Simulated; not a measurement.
¹⁷O NMR of the central transition in Li₂Si₂O₅

Cell: a refined structure from the COD, ions relaxed with PBE at fixed cell.

```
Li Si O
1.0
     2.90350   -7.29100    0.00000
     2.90350    7.29100    0.00000
     0.00000    0.00000    4.77300
Li Si O
4 4 10
Direct
  0.90643 0.79089 0.50521
  0.09357 0.20911 0.50521
  0.20911 0.09357 0.00521
  0.79089 0.90643 0.00521
  0.49174 0.19688 0.50685
  0.50826 0.80312 0.50685
  0.80312 0.50826 0.00685
  0.19688 0.49174 0.00685
  0.23900 0.09843 0.60401
  0.76100 0.90157 0.60401
  0.90157 0.76100 0.10401
  0.09843 0.23900 0.10401
  0.73539 0.46091 0.66732
  0.26461 0.53909 0.66732
  0.53909 0.26461 0.16732
  0.46091 0.73539 0.16732
  0.50000 0.00000 0.57105
  0.00000 0.50000 0.07105
```

Sites (sets of like atoms) are named by element and the number of their first atom in this list.

Level of theory: DFT, PBE, plane waves and PAW, scalar-relativistic, 420 eV cutoff, Γ-centred 4×4×5 k-points, Fermi–Dirac smearing 0.02 eV.

¹⁷O has I = 5/2 and Q = -25.58 mb (Pyykkö 2018); at 16.4 T its Larmor frequency is ν₀ = 94.7 MHz. Only the quadrupole interaction is simulated: positions count from each site's isotropic chemical shift, and J coupling is left out, as are shift anisotropy and dipolar coupling, which fast spinning averages.

Simulated pattern of one O site (fast magic-angle spinning, Gaussian broadening 0.2 kHz):

```csv
offset (kHz),height
-5.973,0
-5.726,4
-5.480,7
-5.233,7
-4.987,7
-4.741,8
-4.494,8
-4.248,8
-4.001,11
-3.755,43
-3.509,77
-3.262,77
-3.016,58
-2.769,52
-2.523,50
-2.277,49
-2.030,51
-1.784,54
-1.538,61
-1.291,79
-1.045,100
-0.798,72
-0.552,24
-0.306,0
```

**Question.** Which |C_Q| and η does the pattern imply?

**Answer.** The pattern spans 5.16 kHz before broadening and its centre of gravity is at -2.31 kHz, which fixes P_Q; the places of the horns and steps fix η. That gives P_Q = 6.04 MHz, |C_Q| = 6.02 MHz and η = 0.15, the values that the calculation gives site O17 (2 Si at 1.62 Å, angle 158°). The other sites have |C_Q| = 2.91, 4.95 MHz. The sign of C_Q can't be read from the pattern.

At O17 V_zz points along the line of its two bonds (within 1°).

A run of the calculation behind this (18 atoms in its input) took 85 s of wall time on one thread of Intel Xeon Platinum 8375C (Ice Lake), with a peak memory of 0.64 GiB. Command: `dft run input.yaml --threads 1 --pin off --max-ram 2560MiB --backend cpu --events-out ev --progress --plain --runs-dir out`. The host was shared with other jobs. The program was a development build.
